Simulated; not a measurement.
BN (P6_3/mmc) from a database of computed structures: a one-shot G0W0 calculation (G0W0@PBE with 113 empty bands, a screening cutoff of 120 eV and a 9×9×4 mesh). The cell was relaxed beforehand with r2SCAN+rVV10.

Input file:
```yaml
crystal:
  lattice:
    - [2.4991928495, 0.0, 0.0]
    - [-1.2495964247, 2.1643644966, 0.0]
    - [0.0, 0.0, 7.0040541075]
  atoms:
    - { symbol: B, position: [0.6666666667, 0.3333333333, 0.75] }
    - { symbol: B, position: [0.3333333333, 0.6666666667, 0.25] }
    - { symbol: "N", position: [0.0, 0.0, 0.75] }
    - { symbol: "N", position: [0.0, 0.0, 0.25] }
kpoints:
  mp_grid: { grid: [9, 9, 4] }
hamiltonian:
  xc: pbe
scf:
  occupations: { method: fixed }
gw:
  n_empty_bands: 113
  ecut_chi: 120
  qp_bands: [v2, c2]
  qp_kpoints: band_edges
  screening: { model: contour_deformation }
```

It took 22 s on 1 × NVIDIA H100 80GB HBM3 with 4 threads of AMD EPYC 7R13 Processor (Zen 3), with other jobs on the host, load about 1.9 per core; peak host memory 1.5 GiB.

Abridged output:
```
Functional definition: PBE
Crystal: 4 atoms, lattice volume = 37.886 Å³
Basis set: ecut = 420 eV, 713 PW (Γ)
Bands: 12, of which v1, the nominal top of the filled ones, is band 8 counted from 1 (7 counted from 0)
Symmetry: 24 space group operations
Space group: P63/mmc (ITA 194)
k-points: 36 of 324
SCF 1 converged in 6 iterations: F = -1084.797347 eV  dr2 = 1.86e-10
SCF converged after 6 iterations
Free energy (F): -1084.797347 eV
Fermi energy:    4.636947 eV
--- Per-component energies (eV) ---
  E_band       = -46.261804
  E_kinetic    = 367.402062
  E_local      = -750.432819
  E_nonlocal   = 115.778946
  E_hartree    = 247.836975
  E_xc         = -184.523534
  E_vxc        = -228.920816
  E_paw        = -413.708428
  E_vpaw       = -45.763452
  E_ewald      = -467.150748
--- G₀W₀: contour deformation, 6 samples at zero and on the imaginary axis and 2 off it, 324 q-points, 113 empty bands' worth ---
    ik  band        ε_KS         Σx   Σc(E_QP)       V_xc       Z   E_QP_lin       E_QP  E_QP is
     0     7      2.9403   -23.6673     3.4198   -19.2265  0.7954     1.9079     1.9193  root
     0     8      2.9403   -23.6673     3.4198   -19.2265  0.7954     1.9079     1.9193  root
     0     9      9.1970    -4.4570    -3.7538    -8.4422  0.8431     9.4289     9.4284  root
     0    10     13.8679    -7.1082    -5.0412   -13.0863  0.7689    14.8243    14.8047  root
     2     7      2.9305   -23.6586     3.4200   -19.2164  0.7954     1.8969     1.9083  root
     2     8      2.9305   -23.6586     3.4200   -19.2164  0.7954     1.8969     1.9083  root
     2     9     11.2618    -5.6733    -4.1519   -10.3551  0.8215    11.7950    11.7918  root
     2    10     11.2618    -5.6733    -4.1519   -10.3551  0.8215    11.7950    11.7918  root
     3     7      2.4752   -23.5318     3.5102   -18.9649  0.7924     1.4055     1.4185  root
     3     8      2.4987   -23.5583     3.5085   -18.9978  0.7925     1.4338     1.4466  root
     3     9      9.6247    -4.4352    -3.7818    -8.4639  0.8416     9.8722     9.8716  root
     3    10     13.7546    -7.4621    -5.1179   -13.5728  0.7628    14.7695    14.7475  root
     5     7      2.4868   -23.5452     3.5094   -18.9814  0.7924     1.4196     1.4325  root
     5     8      2.4868   -23.5452     3.5094   -18.9814  0.7924     1.4196     1.4325  root
     5     9     11.5823    -5.7444    -4.1878   -10.4912  0.8185    12.1450    12.1412  root
     5    10     11.5823    -5.7444    -4.1878   -10.4912  0.8185    12.1450    12.1412  root
    12     7      2.5995   -19.1805     2.9277   -15.1915  0.7749     1.5207     1.5382  root
    12     8      3.5586   -20.1618     2.7132   -16.5703  0.7796     2.6708     2.6804  root
    12     9      8.6078    -6.6754    -4.0036   -11.4161  0.8182     9.3500     9.3449  root
    12    10     10.4217    -6.9788    -4.8770   -12.9152  0.7947    11.4976    11.4810  root
    13     7      2.7292   -19.3018     2.8985   -15.3640  0.7758     1.6737     1.6899  root
    13     8      3.4065   -19.9906     2.7476   -16.3317  0.7791     2.4845     2.4952  root
    13     9      8.8100    -6.6629    -4.0871   -11.5166  0.8165     9.5824     9.5766  root
    13    10     10.0577    -6.8354    -4.6617   -12.4765  0.8014    11.0496    11.0370  root
    14     7      3.0566   -19.6218     2.8255   -15.8157  0.7776     2.0626     2.0760  root
    14     8      3.0566   -19.6218     2.8255   -15.8157  0.7776     2.0626     2.0760  root
    14     9      9.3625    -6.6908    -4.3230   -11.8673  0.8109    10.2239    10.2159  root
    14    10      9.3625    -6.6908    -4.3230   -11.8673  0.8109    10.2239    10.2159  root
    24     7      3.1003   -19.6426     2.8476   -15.7877  0.7784     2.0790     2.0931  root
    24     8      3.9396   -20.3424     2.6143   -16.8986  0.7822     3.1022     3.1101  root
    24     9      8.3013    -6.3103    -4.0130   -11.0287  0.8208     9.0113     9.0068  root
    24    10     10.0101    -6.7750    -4.8064   -12.6067  0.7989    11.0494    11.0354  root
    25     7      3.2152   -19.7347     2.8173   -15.9323  0.7791     2.2170     2.2301  root
    25     8      3.8078   -20.2306     2.6538   -16.7169  0.7817     2.9391     2.9479  root
    25     9      8.5030    -6.3164    -4.0965   -11.1506  0.8190     9.2458     9.2406  root
    25    10      9.6937    -6.6230    -4.6331   -12.2117  0.8044    10.6603    10.6492  root
  […]
```

The points are ik 0 = (0, 0, 0) (Γ), ik 2 = (0, 0, -1/2), ik 3 = (0, 0.111, 0), ik 5 = (0, 0.111, -1/2), ik 12 = (0, 0.444, 0), ik 13 = (0, 0.444, 1/4), ik 14 = (0, 0.444, -1/2), ik 24 = (0.111, 0.444, 0), ik 25 = (0.111, 0.444, 1/4), ik 26 = (0.111, 0.444, -1/2), ik 30 = (0.222, 1/3, 0), ik 31 = (0.222, 1/3, 1/4); band 8 is the last filled one.

G0W0 moves the gap on the mesh from 3.66 eV (PBE) to 5.10 eV (k = (1/3, 1/3, 0) to k = (0.111, 0.444, 0)). Renormalisation factors Z lie between 0.76 and 0.84. The G0W0 figures hold for the stated bands, cutoff and mesh and aren't extrapolated.

Calculated for a static, non-magnetic cell.
